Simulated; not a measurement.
BaIrO3, settings compared

input.yaml:

```yaml
crystal:
  lattice:
    - [4.159081, 0.0, 0.0]
    - [0.0, 4.159081, 0.0]
    - [0.0, 0.0, 4.159081]
  atoms:
    - { symbol: Ir, position: [0.0, 0.0, 0.0] }
    - { symbol: Ba, position: [0.5, 0.5, 0.5] }
    - { symbol: O, position: [0.5, 0.0, 0.0] }
    - { symbol: O, position: [0.0, 0.5, 0.0] }
    - { symbol: O, position: [0.0, 0.0, 0.5] }
  symmetry: { tolerance: 0.0003 }
kpoints:
  mp_grid: { grid: [4, 4, 4], shift: [0, 0, 0] }
magnetization:
  spin_polarized: false
scf:
  occupations: { method: fermi_dirac }
hamiltonian:
  pseudopotentials: { kind: paw }
  xc: pbe
basis:
  ecutwfc: 420
output:
  forces: true
  stress: true
  eigenvalues: true
  write_density: true
  write_potential: true
  elf: true
  volumetric_format: npy
```

Run with:

```bash
dft run input.yaml --threads 1 --pin off --max-ram 2560MiB --backend cpu --events-out ev --progress --plain --runs-dir out
```

Origin of the cell: a database entry, scaled a little.

The smearing width isn't typed, so it takes its default of 0.1 eV.

Output of this run (shortened):

```
Pseudopotentials: kind: paw
Pseudopotential: Ir, paw, valence charge 17, recommended cutoff 420 eV (normal), Ir.paw
Pseudopotential: Ba, paw, valence charge 10, recommended cutoff 420 eV (normal), Ba.paw
Pseudopotential: O, paw, valence charge 6, recommended cutoff 420 eV (normal), O.paw
Functional definition: PBE
  exchange = pbe_x(kappa = kappa, mu = beta*pi^2/3)
  correlation = pbe_c(beta = beta)
Crystal: 5 atoms, lattice volume = 71.944 Å³
Basis set: ecut = 420 eV, 1365 PW (Γ), exchange–correlation on 60×60×60 points (8 copies of the dense FFT grid, shifted against one another)
Bands: 28, of which v1, the nominal top of the filled ones, is band 23 counted from 1 (22 counted from 0)
Symmetry: 48 space group operations
Space group: Pm-3m (ITA 221), of the structure as read, at distance tolerance 1.2e-3 Å
[… 7 lines left out …]
Initial density: superposition of atomic densities (neutral atoms: chi_scale 0, normalization atom), corrected by the library's trained network
Functional: x = pbe(κ = 0.804, μ = 0.219515), c = pbe(β = 0.066725)
SCF iter   1: F=—  HF=-19587.104035 eV  Δρ=6.52e-3  dr2=9.27e-3
SCF iter   2: F=—  HF=-19587.102347 eV  Δρ=3.43e-3  dr2=3.10e-3
SCF iter   3: F=—  HF=-19587.101724 eV  Δρ=5.22e-4  dr2=1.12e-4  defer=1
SCF iter   4: F=—  HF=-19587.101701 eV  Δρ=1.77e-4  dr2=3.30e-5  defer=1
SCF iter   5: F=—  HF=-19587.101401 eV  Δρ=8.71e-5  dr2=8.76e-6  defer=1
SCF iter   6: F=—  HF=-19587.101398 eV  Δρ=2.31e-5  dr2=5.37e-7  defer=1
SCF iter   7: F=-19587.101398 eV  HF=-19587.101398 eV  Δρ=3.93e-6  dr2=6.30e-9
SCF 1 converged in 7 iterations: F = -19587.101398 eV  dr2 = 6.30e-9
SCF converged after 7 iterations
Free energy (F): -19587.101398 eV
Harris-Foulkes:  -19587.101398 eV  (|F-HF|=4.57e-9)
Internal energy: -19586.943646 eV  (E = F + TS)
E sigma→0 (E₀):  -19587.022522 eV
Entropy (-TS):   -0.157752 eV (-31.550 meV/atom)
Fermi energy:    11.906284 eV
--- Per-component energies (eV) ---
  E_band       = -263.332372
  E_kinetic    = 1308.608310
  E_local      = -3236.090694  (includes V_loc(G=0)·N_el)
  E_nonlocal   = 273.859236
  E_hartree    = 1238.433169
  E_xc         = -654.509976
  E_vxc        = -714.278737  (∫ρ·V_xc dr)
  E_paw        = -14921.671746  (= ΣΔE_a)
  E_vpaw       = -372.301558  (= ΣTr[D̂ρ^β])
  E_aug_tail   = 0.007410  (compensation charges beyond the density's cutoff)
  E_ewald      = -3595.579356
  E_smearing   = -0.157752  (= −TS)
  Σ components = -19587.101398   (vs F -19587.101398, Δ=0.00e0)
--- Forces (eV/Å), atoms counted from 1 ---
  atom   1  Ir     0.000000     0.000000     0.000000
  atom   2  Ba     0.000000     0.000000    -0.000000
  atom   3  O      0.000000    -0.000000     0.000000
  atom   4  O      0.000000     0.000000     0.000000
  atom   5  O      0.000000     0.000000     0.000000
  max |Σ_I F_I| component: 0.0 eV/Å
--- Stress (GPa, compression-positive) ---
       -9.337600       0.000000       0.000000
       -0.000000      -9.337600       0.000000
        0.000000       0.000000      -9.337600
  P = ⅓ Tr σ = -9.3376 GPa (-93.376 kbar)
```

The same input was run again with these changes:

1. `scf.occupations.method` fermi_dirac → methfessel_paxton; `scf.occupations.width` default → 0.01; `hamiltonian.xc` pbe → pbesol
2. `hamiltonian.dispersion` default → d4
3. `hamiltonian.pseudopotentials` { kind: paw } → { kind: paw, source: jth }; `scf.eigensolver.kind` default → davidson
4. `scf.n_extra_bands` default → 2

```
 run        end  SCF iterations  P (GPa)  max force component (eV/Å)  moment (μB)  ΔE(σ→0) (meV/atom)
base  converged               7    -9.34                       0.000            –                   0
   1  converged               6   -16.47                       0.000            –                   –
   2  converged               7   -12.07                       0.000            –                   –
   3  converged               9    -8.69                       0.000            –                   –
   4  converged               6    -9.34                       0.000            –                0.00
```

Energies are compared only where functional, datasets, charge and starting cell are the same.

Caveats of the base run: no moments, though an odd count or open d shells may carry them; no spin-orbit coupling, though heavy elements are present; the k mesh is coarse if the cell is a metal.

Run 3: the cutoff lies below the datasets' advice.

Time of the base run: 2.2 s on 1 thread of Arm Neoverse V1 (shared host), peak memory 0.33 GiB, from the program's own first density.
